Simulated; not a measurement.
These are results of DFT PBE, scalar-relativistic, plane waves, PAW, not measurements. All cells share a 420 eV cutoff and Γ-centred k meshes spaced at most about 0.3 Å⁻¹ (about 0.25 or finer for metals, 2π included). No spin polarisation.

All energies are static (0 K, no zero-point motion).

Two relaxed structures of HfSi:

A.

```cif
data_structure
_symmetry_space_group_name_H-M 'P4/mmm'
_symmetry_Int_Tables_number 123
_cell_length_a 2.9944
_cell_length_b 2.9944
_cell_length_c 3.8689
_cell_angle_alpha 90.000
_cell_angle_beta 90.000
_cell_angle_gamma 90.000
_cell_volume 34.69
loop_
_atom_site_label
_atom_site_type_symbol
_atom_site_symmetry_multiplicity
_atom_site_Wyckoff_symbol
_atom_site_fract_x
_atom_site_fract_y
_atom_site_fract_z
_atom_site_occupancy
Hf1 Hf 1 d 0.50000 0.50000 0.50000 1
Si1 Si 1 a 0.00000 0.00000 0.00000 1
```

B.

```cif
data_structure
_symmetry_space_group_name_H-M 'Pnma'
_symmetry_Int_Tables_number 62
_cell_length_a 6.8967
_cell_length_b 3.7949
_cell_length_c 5.2481
_cell_angle_alpha 90.000
_cell_angle_beta 90.000
_cell_angle_gamma 90.000
_cell_volume 137.35
loop_
_atom_site_label
_atom_site_type_symbol
_atom_site_symmetry_multiplicity
_atom_site_Wyckoff_symbol
_atom_site_fract_x
_atom_site_fract_y
_atom_site_fract_z
_atom_site_occupancy
Hf1 Hf 4 c 0.67572 0.25000 0.37356 1
Si1 Si 4 c 0.54312 0.25000 0.85989 1
```

**Question.** Which would you expect to be lower, and how large is the difference?

**Answer.** B is lower, by 0.40 eV/atom. A has the CuAu (L1_0) type, space group P4/mmm (No. 123), 17.3 Å³/atom and no gap on its mesh; B has the FeB type, space group Pnma (No. 62), 17.2 Å³/atom and no gap. Counting Si atoms around Hf (those within 1.25 times the shortest such distance or 1.15 times the sum of covalent radii), A has Hf 8 and B has Hf 7. B holds Si–Si chains (shortest 2.47 Å); in A the shortest Si–Si distance is 2.99 Å. Origin: A, invented; B, reached from a cell as deposited in COD, among other starts.

These runs have no spin–orbit coupling, which can matter for Hf. Cells relaxed within their symmetry can be saddle points.

The FeB-type structure is clearly preferred, in line with the known structure of HfSi. Packing density can't explain this: the volumes per atom are nearly equal, and the lower-energy structure has fewer Si neighbours around Hf. The likelier reason is Si–Si bonding. In B, silicon forms zigzag chains with contacts of 2.47 Å, somewhat longer than the bond in elemental silicon but still indicative of covalent interaction. In A, Hf and Si occupy identical square nets, so one spacing of 2.99 Å must serve both: too long for a Si–Si bond, yet shorter than the contacts in hafnium metal. B removes this conflict. In a Zintl-like picture, Hf donates electrons to the silicon chains, while its remaining d electrons and Hf–Si covalency keep the compound metallic, consistent with the absence of a gap. The energy difference says little about competition with the closely related CrB type, which has similar chains, or about stability against decomposition into neighbouring silicides.
